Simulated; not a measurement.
**ZrRu: from the listed structure to its properties**

One table from this session's results is given with a row withheld; the runs are named, their logs left out.

Method: DFT r2SCAN, scalar-relativistic, plane waves, PAW.

### The system as given

It takes space group Pm-3m (No. 221, cubic). Conventional cell: a = 3.253 Å, b = 3.253 Å, c = 3.253 Å, α = 90.00°, β = 90.00°, γ = 90.00°. Zr (site symmetry m-3m) is surrounded by 8 Ru at 2.82 Å. Around Ru (site symmetry m-3m) lie 8 Zr at 2.82 Å.

As a file:

```
CELL_PARAMETERS angstrom
3.25300 0.00000 0.00000
0.00000 3.25300 0.00000
0.00000 0.00000 3.25300
ATOMIC_POSITIONS crystal
Zr 0.50000 0.50000 0.50000
Ru 0.00000 0.00000 0.00000
```

Source of the structure: the Crystallography Open Database.

The first run:

(A quick probe on a coarse mesh, which set the mesh and smearing, is not shown.)

Contents of input.yaml:

```yaml
crystal:
  lattice:
    - [3.253, 0.0, 0.0]
    - [0.0, 3.253, 0.0]
    - [0.0, 0.0, 3.253]
  atoms:
    - { symbol: Zr, position: [0.5, 0.5, 0.5] }
    - { symbol: Ru, position: [0.0, 0.0, 0.0] }
basis:
  ecutwfc: 500
kpoints:
  mp_grid: { grid: [14, 14, 14] }
hamiltonian:
  xc: r2scan
scf:
  occupations: { method: gaussian, width: 0.1 }
output:
  forces: true
  stress: true
  eigenvalues: true
relax:
  adjacent_minimum: "off"
  f_tol: 0.005
  max_steps: 80
  cell: { stress_tol: 0.05 }
```

Run with:

```console
dft run input.yaml --threads 1 --pin off --max-ram 2560MiB --backend cpu --events-out ev --progress --plain --runs-dir out
```

Steps of the session up to this table: The relaxation; Static run: bands, density of states and charges; Volume × 0.97; The cell scaled to 1.03 of its volume; Point at V/V0 = 0.94; Point at V/V0 = 1.06.

One table of the session follows, with a row left open; its other results are not shown here.

It belongs to the step «Equation of state». 

| volume (Å³/atom) | energy above the lowest point (meV/atom) | pressure (GPa) |
| --- | --- | --- |
| 16.277 | 41.6 | 13.47 |
| 16.797 | ? | ? |
| 17.316 | 0.0 | -0.02 |
| 17.836 | 9.1 | -5.38 |
| 18.355 | 34.2 | -9.95 |

Estimate the missing values for volume (Å³/atom) = 16.797.

Worked estimate for «energy above the lowest point (meV/atom)». A straight line through the neighbours (16.277, 41.6) and (17.316, 0.0) gives 41.6 + (0.0 − 41.6) × (16.797 − 16.277) / (17.316 − 16.277) = 20.8; a parabola fitted to 3 rows on both sides gives 10.8.

**Answer.** energy above the lowest point (meV/atom): 9.8; pressure (GPa): 6.23. In «energy above the lowest point (meV/atom)» the line misses by +11.0 and the parabola by +1.0.

Wall time of the runs with 2 atoms in the input, where recorded: r2SCAN single point (6 runs), 2.8 to 30 s each; r2SCAN cell relaxation, 37 s. They ran on one thread (processor not recorded). This isn't a like-for-like benchmark. The program was a development build.
